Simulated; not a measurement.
# TiPt: strain and displacement

```
Ti Pt
1.0
     3.19200    0.00000    0.00000
     0.00000    3.19200    0.00000
     0.00000    0.00000    3.19200
Ti Pt
1 1
Direct
  0.50000 0.50000 0.50000
  0.00000 0.00000 0.00000
```

Atoms are numbered in the order listed.

The cell is COD entry 1523470, as deposited and not checked against the literature; nothing was relaxed.

No spin–orbit coupling, which matters for the heavy atoms here.

All numbers below come from an electronic-structure code, DFT, PBE, all-electron LAPW, scalar-relativistic.

Settings: a Γ-centred 10×10×10 k mesh, Fermi–Dirac smearing of 0.05 eV, basis error target 0.5 meV/atom, no spin polarisation.

The unchanged cell is at -1.95 GPa.

In a metal, stresses and small energies carry noise from the k mesh.

x, y and z are the Cartesian axes of the cell as listed; fractional coordinates follow a strain, and an engineering shear is twice the off-diagonal strain component.

Q: With this change (xy engineering shear strain of +4 %), what becomes of the energy and stress?

A: Energy change +4 meV/atom; stress change (xx, yy, zz, yz, xz, xy) 0.25, 0.25, 0.18, 0.00, 0.00, -2.01 GPa, compression positive.

Q: With this change (equal xy, yz and zx engineering shear strains of +2 %), what becomes of the energy and stress?

A: Energy change +3 meV/atom; stress change (xx, yy, zz, yz, xz, xy) 0.16, 0.16, 0.16, -0.91, -0.91, -0.91 GPa, compression positive.

Q: With this change (atom 1 (Ti) moved by (0.1155, 0.1155, 0.1155) Å), what becomes of the energy and stress and forces?

A: Energy change +26 meV/atom; stress change (xx, yy, zz, yz, xz, xy) 2.13, 2.13, 2.13, 0.65, 0.65, 0.65 GPa, compression positive; change of the force on Ti1 (-0.327, -0.327, -0.327) eV/Å.

Q: What force constant does this one finite step give for Ti1 along its displacement (all its periodic images move with it)?

A: k = −ΔF·u/|u|² = 2.83 eV/Å², so the force pulls the atom back.

Time and hardware: 4 timed runs behind this (inputs of 2 atoms) needed 18 to 63 s of wall time each, on one thread of Intel Xeon Platinum 8375C (Ice Lake), where recorded. Launch command: `dft run input.yaml --threads 1 --pin off --max-ram 2048MiB --backend cpu --events-out ev --progress --plain --runs-dir out`. Some hosts were shared, so the times are rough. The program was a development build.
